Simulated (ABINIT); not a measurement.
# SnSe2 (P-3m1) in ABINIT: further runs, part 2 of 2

ABINIT 10.8.3 (patched build).

## Step 3: Single point, PBE

Contents of run.abi:

```
# Pseudopotentials
pp_dirpath "./"
pseudos "Sn.upf, Se.upf"

# Structure
acell 7.2017462609 7.2017462609 11.5953595007
rprim
     1.0000000000     0.0000000000     0.0000000000
    -0.5000000000     0.8660254038     0.0000000000
     0.0000000000     0.0000000000     1.0000000000
ntypat 2
znucl 50 34
natom 3
typat 1 2 2
xred
     0.0000000000     0.0000000000     0.0000000000
     0.6666666667     0.3333333333     0.7510000000
     0.3333333333     0.6666666667     0.2490000000

# Plane-wave basis
ecut 1088.455450 eV

# k points
kptopt 1
ngkpt 6 6 4
nshiftk 1
shiftk 0.0 0.0 0.0

# Exchange and correlation
ixc 11

# Bands and occupations
nband 28
occopt 3
tsmear 0.00183747

# SCF cycle
nstep 100
tolvrs 1.0e-10

# Output
iomode 3
prtwf 0
prtden 0
prteig 0
prtebands 0
enunit 1
prtvol 2
```

Potentials or basis: PseudoDojo NC SR PBE v0.4.1 standard.

The run is started by

```console
$ mpirun --bind-to none -np 4 abinit run.abi > log 2>&1
```

run.abo:

```text
.Version 10.8.3 of ABINIT
 Symmetries : space group P-3 m 1 (#164); Bravais hP (primitive hexag.)
================================================================================
 Values of the parameters that define the memory need of the present run
     intxc =       0    ionmov =       0      iscf =       7    lmnmax =       6
     lnmax =       6     mgfft =      72  mpssoang =       3    mqgrid =    3302
     natom =       3  nloc_mem =       1    nspden =       1   nspinor =       1
    nsppol =       1      nsym =      12    n1xccc =    2501    ntypat =       2
    occopt =       3   xclevel =       2
       mpw =        6312          nfft =      145800          nkpt =          24
================================================================================
================================================================================

--------------------------------------------------------------------------------
------------- Echo of variables that govern the present computation ------------
[... 454 lines left out ...]

== END DATASET(S) ==============================================================
================================================================================

 -outvars: echo values of variables after computation  --------
            acell      7.2017462609E+00  7.2017462609E+00  1.1595359501E+01 Bohr
           etotal     -3.2131143320E+02
            fcart     -5.9822051499E-28 -3.4538277536E-28 -0.0000000000E+00
                       2.9911025750E-28  1.7269138768E-28 -1.5731935181E-02
                       2.9911025750E-28  1.7269138768E-28  1.5731935181E-02
            rprim      1.0000000000E+00  0.0000000000E+00  0.0000000000E+00
                      -5.0000000000E-01  8.6602540380E-01  0.0000000000E+00
                       0.0000000000E+00  0.0000000000E+00  1.0000000000E+00
           strten     -1.7710601578E-04 -1.7710601633E-04 -2.1986771152E-04
                       0.0000000000E+00  0.0000000000E+00  0.0000000000E+00
           xangst      0.0000000000E+00  0.0000000000E+00  0.0000000000E+00
                       1.9054999987E+00  1.1001409372E+00  4.6081359969E+00
                      -5.4052144433E-16  2.2002818744E+00  1.5278639990E+00
             xred      0.0000000000E+00  0.0000000000E+00  0.0000000000E+00
                       6.6666666667E-01  3.3333333333E-01  7.5100000000E-01
                       3.3333333333E-01  6.6666666667E-01  2.4900000000E-01
 Calculation completed.
```

Results:

```yaml
Free_energy: -8743.3295 eV
Pressure: 5.6 GPa
Largest_force: 0.809 eV/Å
Band_gap_on_the_k_mesh: 0.80 eV, indirect (least direct gap 1.06 eV)
Valence_electrons_inside_the_program's_atomic_spheres: Sn 10.49; Se 13.23
```

Forces on the atoms (eV/Å):
```
Sn   0.000  0.000  0.000
Se   0.000  0.000 -0.809
Se   0.000  0.000  0.809
```

Levels at points of the mesh, in eV from the valence-band top:
```tsv
k point	band 20	band 21	band 22	band 23	band 24	band 25	band 26	band 27
(0.00, 0.00, 0.00)	-0.70	-0.41	-0.41	0.00	1.06	2.95	4.63	4.63
(0.50, 0.00, 0.00)	-2.91	-2.69	-1.21	-0.32	1.14	3.79	5.44	5.47
(0.00, 0.00, 0.50)	-0.79	-0.79	-0.25	-0.25	2.42	2.91	4.36	4.36
(0.50, 0.00, 0.50)	-2.52	-1.99	-0.85	-0.71	0.85	4.27	4.84	5.83
```

Caveat: spin-orbit coupling is left out, which moves the levels of the heavy elements; this functional lacks dispersion, which binds the layers, so the pressure and a relaxed spacing across them are unreliable. A k mesh can miss the band edges.

## Step 4: Single point, LDA

run.abi: that of step 3 with these lines changed.

```diff
@@ -29,3 +29,3 @@
 # Exchange and correlation
-ixc 11
+ixc 7
 
@@ -34,3 +34,3 @@
 occopt 3
-tsmear 0.00183747
+tsmear 0.05 eV
```

Potentials or basis: PseudoDojo NC SR LDA v0.4.1 standard.

The run is started by

```console
$ mpirun --bind-to none -np 4 abinit run.abi > log 2>&1
```

The run converged. Its results:

```
Free energy                                           : -8734.1799 eV
Pressure                                              : 0.8 GPa
Largest force                                         : 0.486 eV/Å
Band gap on the k mesh                                : 0.66 eV, indirect (least direct gap 0.84 eV)
Valence electrons inside the program's atomic spheres : Sn 10.51; Se 13.24
```

Forces in eV/Å, atoms in the order of the input:
```
Sn   0.000  0.000  0.000
Se   0.000  0.000 -0.486
Se   0.000  0.000  0.486
```

Stress tensor (GPa, compression positive):
```
0.32 0.00 0.00
0.00 0.32 0.00
0.00 0.00 1.74
```

Levels at points of the mesh, in eV from the valence-band top:
```csv
k point,band 19,band 20,band 21,band 22,band 23,band 24,band 25,band 26,band 27,band 28
"(0.00, 0.00, 0.00)",-0.71,-0.71,-0.39,-0.39,0.00,0.84,2.80,4.53,4.53,8.04
"(0.50, 0.00, 0.00)",-4.52,-2.94,-2.70,-1.25,-0.31,1.04,3.64,5.33,5.37,7.16
"(0.00, 0.00, 0.50)",-2.10,-0.80,-0.80,-0.24,-0.24,2.29,2.75,4.25,4.25,8.02
"(0.50, 0.00, 0.50)",-4.98,-2.54,-2.01,-0.87,-0.71,0.73,4.12,4.71,5.78,6.24
```

Caveat: spin-orbit coupling is left out, which moves the levels of the heavy elements.

## Step 5: Single point, PBE

Contents of run.abi:

```
# Pseudopotentials
pp_dirpath "./"
pseudos "Sn.upf, Se.upf"

# Structure
acell 3*1.0 Angstrom
rprim
     3.8110000000     0.0000000000     0.0000000000
    -1.9055000000     3.3004228138     0.0000000000
     0.0000000000     0.0000000000     6.1360000000
ntypat 2
znucl 50 34
natom 3
typat 1 2 2
xred
     0.0000000000     0.0000000000     0.0000000000
     0.6666666667     0.3333333333     0.7510000000
     0.3333333333     0.6666666667     0.2490000000

# Plane-wave basis
ecut 43.0

# k points
kptopt 1
ngkpt 6 6 4
nshiftk 1
shiftk 0.0 0.0 0.0

# Exchange and correlation
ixc 11

# Bands and occupations
nband 28
occopt 3
tsmear 0.05 eV

# SCF cycle
nstep 100
tolvrs 1.0e-10

# Output
iomode 3
prtwf 0
prteig 0
prtebands 0
prtden 1
prtvha 1
prtvclmb 1
prtpot 1
prtelf 1
```

Potentials or basis: PseudoDojo NC SR PBE v0.4.1 standard.

The run is started by

```console
$ abinit run.abi > log 2>&1
```

Results (log left out):

- Free energy: -8743.3323 eV
- Pressure: 5.8 GPa
- Largest force: 0.809 eV/Å
- Band gap on the k mesh: 0.80 eV, indirect (least direct gap 1.06 eV)
- Valence electrons inside the program's atomic spheres: Sn 10.49; Se 13.23

Forces in eV/Å, atoms in the order of the input:
```
Sn   0.000  0.000  0.000
Se   0.000  0.000 -0.809
Se   0.000  0.000  0.809
```

Stress tensor (GPa, compression positive):
```
5.36 0.00 0.00
0.00 5.36 0.00
0.00 0.00 6.62
```

Levels at points of the mesh, in eV from the valence-band top:
| k point | band 21 | band 22 | band 23 | band 24 | band 25 | band 26 |
| --- | --- | --- | --- | --- | --- | --- |
| (0.00, 0.00, 0.00) | -0.41 | -0.41 | 0.00 | 1.06 | 2.95 | 4.63 |
| (0.50, 0.00, 0.00) | -2.69 | -1.21 | -0.32 | 1.14 | 3.79 | 5.44 |
| (0.00, 0.00, 0.50) | -0.79 | -0.25 | -0.25 | 2.42 | 2.91 | 4.36 |
| (0.50, 0.00, 0.50) | -1.99 | -0.85 | -0.71 | 0.85 | 4.27 | 4.84 |

Caveat: spin-orbit coupling is left out, which moves the levels of the heavy elements; this functional lacks dispersion, which binds the layers, so the pressure and a relaxed spacing across them are unreliable.

## Step 6: Summary

```tsv
level	potentials or basis	cutoff (eV)	gap on the mesh (eV)	pressure (GPa)	largest force (eV/Å)
PBEsol	PseudoDojo NC SR PBEsol v0.4.1 standard	1061	0.72	2.4	0.62
PBE	PseudoDojo NC SR PBE v0.4.1 standard	1088	0.80	5.6	0.81
LDA	PseudoDojo NC SR LDA v0.4.1 standard	1088	0.66	0.8	0.49
PBE	PseudoDojo NC SR PBE v0.4.1 standard	1170	0.80	5.8	0.81
```

Alike in all rows: task single point; no spin polarisation; cell as given; k mesh 6 × 6 × 4; smearing fermi-dirac 0.05 eV.

Caveats: spin-orbit coupling is left out, which moves the levels of the heavy elements; this functional lacks dispersion, which binds the layers, so the pressure and a relaxed spacing across them are unreliable (some runs).

Absolute energies hang on the potentials; compare differences alone.
